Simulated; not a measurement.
# Si2Mo under changes of volume

One of the cells (13.416 Å³/atom); the others are scaled copies at fixed shape and fractional positions:

```
Mo Si
1.0
    -1.60000    1.60000    3.93050
     1.60000   -1.60000    3.93050
     1.60000    1.60000   -3.93050
Mo Si
1 2
Direct
  0.00000 0.00000 0.00000
  0.66700 0.66700 0.00000
  0.33300 0.33300 0.00000
```

| Quantity | Value |
| --- | --- |
| Program | unnamed code |
| Functional | r2SCAN |
| Potentials or basis | all-electron LAPW, scalar-relativistic |
| Cutoff | 205 eV (chosen from the basis error) |
| Basis error allowed | 0.002 eV/atom |
| k mesh | 12 × 12 × 12 |
| Occupations | fermi-dirac, width 0.05 eV |
| Spin | no spin polarisation |

| volume (Å³/atom) | energy over the lowest point (meV/atom) | pressure (GPa) | largest force (eV/Å) |
| --- | --- | --- | --- |
| 12.611 | 29.37 | 14.0 | 0.242 |
| 12.879 | 10.86 | 8.3 | 0.282 |
| 13.148 | 1.38 | 3.2 | 0.320 |
| 13.416 | 0.00 | -1.4 | 0.356 |
| 13.684 | 5.90 | -5.5 | 0.390 |
| 13.953 | ? | ? | ? |
| 14.221 | 36.52 | -12.5 | 0.453 |

Q: What does the run at 13.953 Å³/atom give?

A: Energy over the lowest point 18.29 meV/atom; pressure -9.2 GPa; largest force 0.422 eV/Å.

Worked out: A Birch-Murnaghan fit of order 3 (a polynomial in V^(-2/3)) to the other rows has its minimum at 13.33 Å³/atom with B0 = V·E''(V) = 223 GPa and B' = 4.5 at fixed shape and positions, which overstates the stiffness. It gives 18.32 meV/atom at 13.953 Å³/atom, against the run's 18.29, and -dE/dV = -9.2 GPa, against -9.2.

Energies are extrapolated to zero smearing.

Cost: 7 timed runs behind this (r2SCAN single point; inputs of 3 atoms) took 19 to 24 s of wall time each (median 21 s), on 2 threads of Intel Xeon Platinum 8488C (Sapphire Rapids). Launch command: `dft run input.yaml --threads 2 --pin off --max-ram 6144MiB --backend cpu --events-out ev --progress --plain --runs-dir out`. The hosts were shared with other jobs. The program was a development build.
